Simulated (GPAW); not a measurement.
The system is Ti.

```
Ti
1.0
     4.56737    0.00000    0.00000
    -2.28369    3.95546    0.00000
     0.00000    0.00000    2.82624
Ti
3
Direct
  0.66667 0.33333 0.50000
  0.33333 0.66667 0.50000
  0.00000 0.00000 0.00000
```

This isn't the form of Ti at room conditions, which is hcp.

| Item | Value |
| --- | --- |
| Program | GPAW 26.7.0 |
| Task | relaxation of cell and atoms |
| Functional | BLYP |
| Dispersion | D3(BJ) |
| Potentials or basis | PAW data sets generated in the run's folder for this functional |
| Cutoff | 600 eV |
| Basis | pw |
| k mesh | 5 × 5 × 7 |
| Occupations | fermi-dirac, width 0.05 eV |
| Spin | no spin polarisation |

At the start: pressure -11.5 GPa; volume 17.02 Å³/atom.

Q: Where does the relaxation end?

A: Over 7 steps the energy falls by 58.3 meV/atom and the volume is 15.29 Å³/atom (-10.2 %); space group P6/mmm (No. 191, to 0.05 Å).

Step by step:
```
step  energy change (eV)  largest force (eV/Å)  pressure (GPa)  volume (Å³)
   1              0.0000                0.0000          -11.54        51.06
   2             -0.0550                0.0000           -9.97        50.17
   3             -0.1699                0.0000            1.27        45.46
   4             -0.1745                0.0000           -0.08        45.92
   5             -0.1746                0.0000           -0.02        45.90
   6             -0.1748                0.0000            0.10        45.85
   7             -0.1750                0.0000            0.03        45.87
```

Final structure:
```
CELL_PARAMETERS angstrom
4.39302 0.00000 0.00000
-2.19651 3.80447 0.00000
0.00000 0.00000 2.74484
ATOMIC_POSITIONS crystal
Ti 0.66667 0.33333 0.50000
Ti 0.33333 0.66667 0.50000
Ti 0.00000 0.00000 0.00000
```

Caveat: the real-space grid changes only in steps as the cell moves; pairwise dispersion overbinds metals, which lowers pressure and volume.

Timing: the BLYP+D3(BJ) cell relaxation behind this (3 atoms in its input) took 1.7 min of wall time on one thread of Arm Neoverse V1. The host was shared, so the time is rough.
